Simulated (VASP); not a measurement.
Crystal: Cu3N.

```xyz
4
Lattice="3.8070 0.0000 0.0000 0.0000 3.8070 0.0000 0.0000 0.0000 3.8070" Properties=species:S:1:pos:R:3 pbc="T T T"
Cu    0.0000    0.0000    1.9035
Cu    0.0000    1.9035    0.0000
Cu    1.9035    0.0000    0.0000
N     0.0000    0.0000    0.0000
```

Base run:

* Program: VASP 6.6.1
* Functional: PBEsol
* Potentials or basis: VASP PAW PBE potentials, release 64 (Cu, N)
* Cutoff: 520 eV
* k mesh: 8 × 8 × 8
* Occupations: gaussian, width 0.02 eV
* Spin: no spin polarisation

Its results: band gap on the k mesh 0.14 eV, indirect (least direct gap 0.68 eV); pressure -3.6 GPa.

Question: The run is repeated on the same cell with these changes: functional from PBEsol to LDA; potentials or basis from VASP PAW PBE potentials, release 64 (Cu, N) to VASP PAW LDA potentials, release 64 (Cu, N). What comes out?

Answer: Band gap on the k mesh 0.21 eV, indirect (least direct gap 0.74 eV); pressure -7.9 GPa.

Caveats: the PAW data sets were made with another functional, which shifts forces and pressure a little (some runs).

Wall times with 4 atoms in the input: PBEsol band structure, 98 s; LDA band structure, 99 s. They ran on one MPI rank of Intel Xeon Platinum 8488C (Sapphire Rapids). Launch command: `mpirun -np 1 vasp_std > vasp.out`. This isn't a like-for-like benchmark. The hosts were shared with other jobs.
